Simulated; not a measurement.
# Polymorphs of RbCu₄Se₃

The calculation used DFT PBE, scalar-relativistic, plane waves, PAW. All cells share a 420 eV cutoff and Γ-centred k meshes spaced at most 0.3 Å⁻¹ (0.19 for metals, 2π included).

All energies are static (0 K, no zero-point motion). Only the structures computed here compete, so a lower one can exist. For metals, differences of a few meV/atom aren't resolved. No run is spin-polarised.

| # | started from | space group | atoms | V (Å³/atom) | ΔE (meV/atom) | gap on mesh (eV) |
| --- | --- | --- | --- | --- | --- | --- |
| 1 | database cell | P4/mmm (No. 123) | 8 | 20.8 | 0 | 0.00 |
| 2 | sites of a reported Tl3VS4 cell, changed | Im-3m (No. 229) | 8 | 18.7 | 790 | 0.00 |

The lowest structure: Space group P4/mmm (No. 123), tetragonal, a = 4.058 Å, c = 10.101 Å. Rb is coordinated by 8 Se at 3.57 Å, 8 Cu at 4.02 Å and 4 Rb at 4.06 Å; Cu is coordinated by 4 Se at 2.43–2.57 Å, 4 Cu at 2.87 Å and 1 Cu at 3.16 Å; Se on Wyckoff site a (1 atom of the primitive cell) is coordinated by 8 Cu at 2.57 Å; Se on Wyckoff site h (2 atoms of the primitive cell) has 4 Cu at 2.43 Å. Its energy against the elements is -0.36 eV/atom. The zero of energy is the lowest elemental structures computed at the same level; no fitted shifts are applied.

```cif
data_structure
_symmetry_space_group_name_H-M 'P4/mmm'
_symmetry_Int_Tables_number 123
_cell_length_a 4.0584
_cell_length_b 4.0584
_cell_length_c 10.1013
_cell_angle_alpha 90.000
_cell_angle_beta 90.000
_cell_angle_gamma 90.000
_cell_volume 166.37
loop_
_atom_site_label
_atom_site_type_symbol
_atom_site_symmetry_multiplicity
_atom_site_Wyckoff_symbol
_atom_site_fract_x
_atom_site_fract_y
_atom_site_fract_z
_atom_site_occupancy
Rb1 Rb 1 b 0.00000 0.00000 0.50000 1
Cu1 Cu 4 i 0.00000 0.50000 0.84342 1
Se1 Se 1 a 0.00000 0.00000 0.00000 1
Se2 Se 2 h 0.50000 0.50000 0.71022 1
```

The second: Space group Im-3m (No. 229), cubic, a = 6.686 Å. Rb is coordinated by 8 Cu at 2.90 Å and 6 Se at 3.34 Å; around Cu lie 2 Rb at 2.90 Å, 6 Se at 2.90 Å and 6 Cu at 3.34 Å; Se is coordinated by 8 Cu at 2.90 Å, 2 Rb at 3.34 Å and 4 Se at 3.34 Å.

Task: At what pressure would number 2, the only denser structure, take over if both were incompressible?

Result: ΔE/ΔV is 790 meV/atom over 20.80 − 18.68 Å³/atom, about 60 GPa. This crude estimate ignores compression.

Run times: 8 of the runs behind this took 4.4 s to 4.5 min of wall time each (median 33 s), on 1 to 2 threads of various AMD EPYC, Arm Neoverse and Intel Xeon processors (where recorded). Launch command of the longest: `dft run input.yaml --threads 1 --pin off --max-ram 2560MiB --backend cpu --events-out ev --progress --plain --runs-dir out`. Some hosts were shared, so the times are rough. The program was a development build.
